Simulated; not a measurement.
MnPt:

```
CELL_PARAMETERS angstrom
2.83000 0.00000 0.00000
0.00000 2.83000 0.00000
0.00000 0.00000 3.66000
ATOMIC_POSITIONS crystal
Pt 0.50000 0.50000 0.50000
Mn 0.00000 0.00000 0.00000
```

Base run:

- Program: an electronic-structure code
- Functional: PBEsol
- Potentials or basis: all-electron LAPW, scalar-relativistic
- Cutoff: 266 eV
- Density cutoff: 1063 eV
- Basis error allowed: 0.001 eV/atom
- k mesh: 9 × 9 × 7
- Occupations: gaussian, width 0.05 eV
- Spin: collinear spin, ferromagnetic start
- Starting moments: [0.0, 4.0] μB

Its results: pressure -4.2 GPa; net moment 4.13 μB per cell; site moments Pt +0.35; Mn +3.75 μB.

Problem. After a change of settings the same cell gave: pressure -11.4 GPa; net moment 4.00 μB per cell; site moments Pt +0.34; Mn +3.62 μB. Which change was it?
A. occupations from gaussian, width 0.05 eV to fermi-dirac, width 0.05 eV
B. occupations from gaussian, width 0.05 eV to tetrahedron; hubbard terms from none to Mn d U = 6.2 eV, Pt d U = 4.5 eV
C. functional from PBEsol to LDA; occupations from gaussian, width 0.05 eV to fermi-dirac, width 0.05 eV
D. k mesh from 9 × 9 × 7 to 7 × 7 × 5; occupations from gaussian, width 0.05 eV to fermi-dirac, width 0.05 eV

Solution. C.

Not every run made on this cell is shown here.

Run times: 6 timed runs behind this (inputs of 2 atoms) needed 12 to 38 s of wall time each (median 29 s), on 2 threads of Arm Neoverse V1 or Arm Neoverse V2. Of these: PBEsol single point (2 runs), 12 to 32 s each; PBEsol band structure (2 runs), 25 to 30 s each; LDA band structure, 38 s. Each time covers all that its run computed. The hosts were shared, and the program was a development build.
